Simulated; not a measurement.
**SrSiN2, a database entry at a rescaled volume**

```xyz
16
Lattice="6.0439 0.0000 0.0000 0.0000 7.3666 0.0000 -2.2168 0.0000 5.0993" Properties=species:S:1:pos:R:3 pbc="T T T"
Sr    1.6612    4.2163    0.8955
Sr    3.2744    0.5330    1.6542
Sr    2.1659    3.1503    4.2038
Sr    0.5528    6.8336    3.4451
Si    0.5028    1.0453    0.3422
Si    4.4327    4.7286    2.2075
Si    3.3243    6.3213    4.7571
Si   -0.6056    2.6380    2.8918
N    -0.0294    4.3500    2.9816
N     2.7481    0.6667    4.6674
N     3.8565    3.0166    2.1177
N     1.0790    6.6999    0.4319
N     0.4725    1.6590    1.9607
N     4.4631    5.3423    0.5890
N     3.3547    5.7076    3.1386
N    -0.6359    2.0243    4.5103
```

The numbers come from plane-wave PAW DFT: PBEsol, no spin polarisation, 420 eV, 5×4×5 Γ-centred k points, fermi-dirac occupations (width 0.1 eV). Nothing was relaxed.

Electronic structure: The gap on the k mesh is 2.66 eV; the mesh may miss the band edges, so the true gap of this level can be smaller.
Charges: Bader charges in e: Sr +1.49, Si +3.01, N -2.25. In the mean Si gives up most and N takes most.
Stress: The pressure is -5.4 GPa (compression positive), so with the atoms held at these fractions the cell would first shrink. The principal stresses -6.4, -5.1, -4.7 GPa differ, so its shape would change too.
Formation energy: -1.29 eV an atom against the elements' usual phases (free molecules for gases, crystals otherwise, with no correction for O₂ or N₂), so it is bound against them; other compounds may still compete. Relaxing would lower it.
Forces: The largest is on N9 (and as large on other atoms): 0.54 eV/Å, components (-0.40, -0.30, -0.21). It makes 46° with the line to a nearest neighbour, Si6 at 1.80 Å.

Origin: a database entry at a rescaled volume. Caveats: an odd or shifted mesh can miss the band edges, so this level's true gap may be smaller.

Cost: the run behind this (16 atoms in its input) needed 3.3 min on one thread (processor not recorded). The program was a development build.
